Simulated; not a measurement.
Runs of the program on InTe. The structure is cubic, space group Fm-3m (No. 225). Conventional cell: a = 6.160 Å, b = 6.160 Å, c = 6.160 Å, α = 90.00°, β = 90.00°, γ = 90.00°. Te (site symmetry m-3m) has 6 In at 3.08 Å as nearest neighbours. In (site symmetry m-3m) has 6 Te at 3.08 Å as nearest neighbours.

```csv
task,level,cell,k mesh,cutoff (eV),smearing,basis error allowed,mesh quality,gap on the mesh (eV),pressure (GPa),relaxed volume (Å³/atom)
single point,PBE,as given,8 × 8 × 8,199,gaussian 0.012 eV,0.001 eV/atom,not flagged,none,3.1,-
relaxation of cell and atoms,LDA,relaxed,8 × 8 × 8,-,fermi-dirac 0.05 eV,0.001 eV/atom,not flagged,-,0.0,28.47
band structure,LDA,as given,8 × 8 × 8,199,fermi-dirac 0.05 eV,0.001 eV/atom,not flagged,-,-1.3,-
relaxation of cell and atoms,BLYP+D3(BJ),relaxed,8 × 8 × 8,-,fermi-dirac 0.05 eV,0.001 eV/atom,not flagged,-,0.0,30.24
single point,PBE,as given,3 × 3 × 3,183,fermi-dirac 0.06 eV,0.002 eV/atom,coarse,none,(a),-
single point,PBE,as given,8 × 8 × 8,199,gaussian 0.014 eV,0.001 eV/atom,not flagged,none,3.1,-
```

Alike in all rows: potentials or basis all-electron LAPW, scalar-relativistic; no spin polarisation.

Problem. Fill in the values left out.

Solution. (a) 3.3.

Caveats: some runs use coarse meshes; spin-orbit coupling is left out, which moves the levels of the heavy elements (some runs); the k mesh is thin for a metal, which can move the energy by tens of meV per atom (some runs).

A k mesh can miss the band edges, and the runs leave out spin-orbit coupling on In, Te.

A gap of «none» marks a metal or a gap under the smearing width.

Wall time of the runs with 2 atoms in the input: PBE single point (3 runs), 2.2 to 9.3 s each; LDA band structure, 15 s; LDA cell relaxation, 22 s; BLYP+D3(BJ) cell relaxation, 23 s. They ran on one thread of Arm Neoverse V1. Launch command: `dft run input.yaml --threads 1 --pin off --max-ram 3072MiB --backend cpu --events-out ev --progress --plain --runs-dir out`. Each time covers all that its run computed. The hosts were shared, so the times are rough. The program was a development build.
